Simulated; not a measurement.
**Debugging a calculation of SnAu$_{5}$**

Someone meant to compute SnAu$_{5}$ with r2SCAN, plane waves and PAW and wrote this input.

```yaml
crystal:
  lattice:
    - [2.5459997064, 1.4699336158, 4.77767]
    - [-2.5459997064, 1.4699336158, 4.77767]
    - [0.0, -2.9398672317, 4.77767]
  atoms:
    - { symbol: Sn, position: [0.0, 0.0, 0.0] }
    - { symbol: Au, position: [0.6693, 0.6693, 0.6693] }
    - { symbol: Au, position: [0.3307, 0.3307, 0.3307] }
    - { symbol: Au, position: [0.5, 0.17365, 0.82635] }
    - { symbol: Au, position: [0.82635, 0.5, 0.17365] }
    - { symbol: Au, position: [0.17365, 0.82635, 0.5] }
basis:
  ecutwfc: 500
kpoints:
  mp_grid: { grid: [12, 12, 12] }
hamiltonian:
  xc: r2scan
scf:
  occupations: { method: gaussian, width: 0.1 }
  n_extra_bands: 0
output:
  forces: true
  stress: true
  eigenvalues: true
```

Command:

```bash
dft run input.yaml --threads 1 --pin off --max-ram 2560MiB --backend cpu --events-out ev --progress --plain --runs-dir out
```

Output, shortened:

```text
Error: inconsistent input (scf.n_extra_bands, scf.occupations.method): n_bands = 55 leaves no empty band above the 55 bands per channel that the deck's 109 electrons occupy, and the occupations search for the Fermi level (a smearing at a finite width, or tetrahedra): a level found among occupied bands alone can fill a metal as an insulator …
```

Problem. What is the cause?
A. A charge on a gapped cell under fixed occupations
B. An atom left out of the cell, with fixed occupations
C. Starting moments without spin polarisation
D. No empty bands beside a smearing
E. An SCF threshold too tight for the iterations allowed

Solution. D. A smearing spreads electrons over states above the Fermi level, and these must be among the bands solved. The cure is more bands.

The change to the input:

```diff
 scf:
-  n_extra_bands: 0
```

With the mended input the run converges and gives a pressure of 4.03 GPa, a largest force of 0.107 eV/Å, no gap.

The mended run took 9.6 min on 1 thread of AMD EPYC (Zen 3), on a shared host, peak memory 1.5 GiB.